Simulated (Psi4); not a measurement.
# CHF3 (trifluoromethane) at HF/def2-SVPD

Aim: the vertical electron affinity of CHF3 (trifluoromethane) at HF/def2-SVPD, from 2 runs. 

The calculation is run with Psi4 1.11.

**What was measured.**

NIST CCCBDB quotes, for the gas: dipole moment 1.65 D.

The results are compared with them further down.

## 1. The molecule

CHF3 has 5 atoms, charge 0, and is taken as a singlet. As SMILES, `FC(F)F`. Geometry: relaxed at PBE0-D4/def2-TZVP.

Bond lengths: F1–C2 1.331 Å, C2–F3 1.331 Å, C2–F4 1.331 Å, C2–H5 1.093 Å. Angles: F1–C2–F3 108.5°, F1–C2–F4 108.5°, F3–C2–F4 108.5°, F1–C2–H5 110.4°, F3–C2–H5 110.4°, F4–C2–H5 110.4°.

## 2. Energy and gradient at HF/def2-SVPD

File input.dat:

```
memory 2200 MB

molecule system {
  0 1
  F     -1.26356537    -0.62304270     2.03937354
  C      0.03684966     0.10650496     0.01288793
  F      1.97920466    -1.46221338    -0.29757517
  F     -1.45994571    -0.06631049    -2.00201365
  H      0.70745677     2.04508051     0.24730846
  units bohr
  symmetry c1
  no_reorient
  no_com
}

set {
  basis def2-SVPD
  puream true
  e_convergence 1e-09
  d_convergence 1e-08
  scf_type pk
}

E, wfn = gradient('scf', return_wfn=True)
oeprop(wfn, 'MAYER_INDICES', 'MULLIKEN_CHARGES', 'LOWDIN_CHARGES')
print_variables()
```

Started as:

```console
psi4 -n 1 input.dat output.dat
```

output.dat, cut to the lines that bear on the results:

```text
[...]
  Running in c1 symmetry.
[...]
  Nuclear repulsion =  133.952934405460695
[...]
  Multiplicity = 1
[...]
  Nalpha       = 17
  Nbeta        = 17
[...]
    Number of basis functions: 97
[...]
   @RHF iter   1:  -336.43087637782537   -3.71045e-01   5.03112e-03 DIIS/ADIIS
[...]
   @RHF iter  10:  -336.52278177637191   -3.12639e-12   4.16642e-09 DIIS
[...]
    Orbital Energies [Eh]
    ---------------------
    Doubly Occupied:
       1A    -26.349405     2A    -26.349402     3A    -26.349383
       4A    -11.524655     5A     -1.723967     6A     -1.624323
       7A     -1.624320     8A     -0.987168     9A     -0.858490
      10A     -0.837942    11A     -0.837942    12A     -0.722115
      13A     -0.722114    14A     -0.678687    15A     -0.678686
      16A     -0.660995    17A     -0.603510
[...]
  @RHF Final Energy:  -336.52278177637191
   => Energetics <=
    Nuclear Repulsion Energy =            133.9529344054606952
    One-Electron Energy =                -734.6852198588378542
    Two-Electron Energy =                 264.2095036770052161
    Total Energy =                       -336.5227817763719145
[...]
 Multipole Moments:
 ------------------------------------------------------------------------------------
     Multipole            Electronic (a.u.)      Nuclear  (a.u.)        Total (a.u.)
 ------------------------------------------------------------------------------------
 L = 1.  Multiply by 2.5417464519 to convert [e a0] to [Debye]
 Dipole X            :          6.0072788           -5.7702031            0.2370758
 Dipole Y            :         17.3652802          -16.6799889            0.6852913
 Dipole Z            :          2.1002022           -2.0173015            0.0829007
 Magnitude           :                                                    0.7298641
[...]
  -Total Gradient:
     Atom            X                  Y                   Z
    ------   -----------------  -----------------  -----------------
       1       -0.010810228505    -0.005127296849     0.017616622121
       2        0.003603484329     0.010407917823     0.001266177946
       3        0.017155356964    -0.012365687363    -0.002535143299
       4       -0.012508964518    -0.000322726922    -0.017240717481
       5        0.002560351730     0.007407793310     0.000893060712
[...]
  Mulliken Charges: (a.u.)
   Center  Symbol    Alpha    Beta     Spin     Total
       1     F     4.77876  4.77876  0.00000 -0.55751
       2     C     2.08203  2.08203  0.00000  1.83594
       3     F     4.77876  4.77876  0.00000 -0.55752
       4     F     4.77876  4.77876  0.00000 -0.55753
       5     H     0.58169  0.58169  0.00000 -0.16338
   Total alpha = 17.00000, Total beta = 17.00000, Total charge = -0.00000
  Lowdin Charges: (a.u.)
   Center  Symbol    Alpha    Beta     Spin     Total
       1     F     4.56872  4.56872  0.00000 -0.13744
[...]
```

Run time: 5.1 s. Hardware: 1 thread of Intel Xeon 6975P-C (Granite Rapids), shared host; peak memory 0.35 GiB.

## 3. The doublet anion: a single-point energy at UHF/def2-SVPD

File calc.in:

```
memory 2200 mb

molecule m {
  -1 2
  F     -0.668650    -0.329700     1.079190
  C      0.019500     0.056360     0.006820
  F      1.047350    -0.773770    -0.157470
  F     -0.772570    -0.035090    -1.059420
  H      0.374370     1.082210     0.130870
  units angstrom
  symmetry c1
}

set basis def2-SVPD
set reference uhf
set puream true
set e_convergence 1e-09
set d_convergence 1e-08
set scf_type pk
set maxiter 100

e, wfn = energy("hf", return_wfn=True)
oeprop(wfn, "WIBERG_LOWDIN_INDICES", "MULLIKEN_CHARGES", "LOWDIN_CHARGES")
```

Started as:

```console
psi4 -i calc.in -o calc.out -n 1
```

calc.out, cut to the lines that bear on the results:

```text
[...]
  Running in c1 symmetry.
[...]
  Nuclear repulsion =  133.952934315841190
[...]
  Multiplicity = 2
[...]
  Nalpha       = 18
  Nbeta        = 17
[...]
    Number of basis functions: 97
[...]
   @UHF iter   1:  -336.34505655958139   -2.85226e-01   4.80647e-03 DIIS/ADIIS
[...]
   @UHF iter  14:  -336.43155633893286   -7.44649e-12   6.51129e-09 DIIS
[...]
   @S^2 Observed:                7.506340531E-01
[...]
  @UHF Final Energy:  -336.43155633893286
   => Energetics <=
    Nuclear Repulsion Energy =            133.9529343158411905
    One-Electron Energy =                -740.8467507363086497
    Two-Electron Energy =                 270.4622600815346232
    Total Energy =                       -336.4315563389328645
  UHF NO Occupations:
  HONO-2 :   16  A 1.9999684
  HONO-1 :   17  A 1.9997824
[...]
 Multipole Moments:
 ------------------------------------------------------------------------------------
     Multipole            Electronic (a.u.)      Nuclear  (a.u.)        Total (a.u.)
 ------------------------------------------------------------------------------------
 L = 1.  Multiply by 2.5417464519 to convert [e a0] to [Debye]
 Dipole X            :         -1.0758661            0.5367396           -0.5391265
 Dipole Y            :         -3.1100043            1.5515684           -1.5584359
 Dipole Z            :         -0.3761276            0.1876370           -0.1884906
 Magnitude           :                                                    1.6597917
[...]
  Mulliken Charges: (a.u.)
   Center  Symbol    Alpha    Beta     Spin     Total
       1     F     4.18769  4.78916 -0.60147  0.02315
       2     C     5.88342  2.08092  3.80250 -1.96434
       3     F     4.18770  4.78916 -0.60146  0.02315
       4     F     4.18772  4.78916 -0.60144  0.02312
       5     H    -0.44653  0.55161 -0.99814  0.89493
   Total alpha = 18.00000, Total beta = 17.00000, Total charge = -1.00000
  Lowdin Charges: (a.u.)
   Center  Symbol    Alpha    Beta     Spin     Total
       1     F     4.65760  4.57701  0.08059 -0.23461
[...]
```

It took 3.3 s on 1 thread of Intel Xeon 6975P-C (Granite Rapids), shared host; peak memory 0.35 GiB.

## 4. What came out

At HF/def2-SVPD:

```
                                         quantity          value
                       singlet CHF3: total energy  -336.52278 Eh
                      singlet CHF3: dipole moment         1.86 D
                        singlet CHF3: HOMO energy      -16.42 eV
                        singlet CHF3: LUMO energy        2.54 eV
                      singlet CHF3: HOMO–LUMO gap       18.96 eV
           singlet CHF3: largest force on an atom     1.095 eV/Å
                      doublet anion: total energy  -336.43156 Eh
doublet anion: HOMO energy (highest over α and β)        2.41 eV
 doublet anion: LUMO energy (lowest over α and β)        6.88 eV
                              doublet anion: ⟨S²⟩          0.751
vertical electron affinity (to the doublet anion)      -2.482 eV
```

In words: The anion lies 2.48 eV (57 kcal/mol) above the neutral: the electron isn't bound at this level, and such a value depends on the basis. Hartree–Fock misses the correlation that binds many anions. The largest force (singlet CHF3) is 1.10 eV/Å: the shape isn't a stationary point for this species at this level. At HF/def2-SVPD: The measured dipole moment is 1.65 D (NIST CCCBDB); the computed value is 0.21 D (12 %) too high. Mulliken charges (doublet anion) run from -1.96 on C2 to +0.89 on H5; in a basis this large or diffuse they mean little. The HOMO (doublet anion) lies at positive energy, 2.41 eV: the electron is unbound at this level or held by a compact basis; values depend on the basis.
